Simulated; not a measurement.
Input of a run:

File input.yaml:

```yaml
crystal:
  lattice:
    - [0.0, 2.8304, 2.8304]
    - [2.8304, 0.0, 2.8304]
    - [2.8304, 2.8304, 0.0]
  atoms:
    - { symbol: As, position: [0.75, 0.75, 0.75] }
    - { symbol: Al, position: [0.0, 0.0, 0.0] }
hamiltonian:
  xc: pbe
  pseudopotentials: { kind: paw }
kpoints:
  mp_grid: { grid: [8, 8, 8] }
scf:
  occupations: { method: gaussian, width: 0.011 }
output:
  forces: true
  stress: true
  eigenvalues: true
  write_density: true
  write_potential: true
  elf: true
  volumetric_format: npy
```

Potentials or basis: built-in PAW.

Run with:

```bash
$ dft run input.yaml --threads 2 --pin off --max-ram 5632MiB --backend cpu --events-out ev --progress --plain --runs-dir out
```

Task: Predict the band gap on the k mesh.

Result: 1.44 eV, indirect (least direct gap 2.05 eV).

Task: Predict the pressure.

Result: 2.6 GPa.

A k mesh can miss the band edges. As with any semilocal functional, this PBE gap is likely too small.

Run time: the PBE single point behind this (2 atoms in its input) needed 0.84 s of wall time on 2 threads of Intel Xeon Platinum 8375C (Ice Lake), with a peak memory of 0.37 GiB. The host was shared, so the time is rough. The program was a development build.
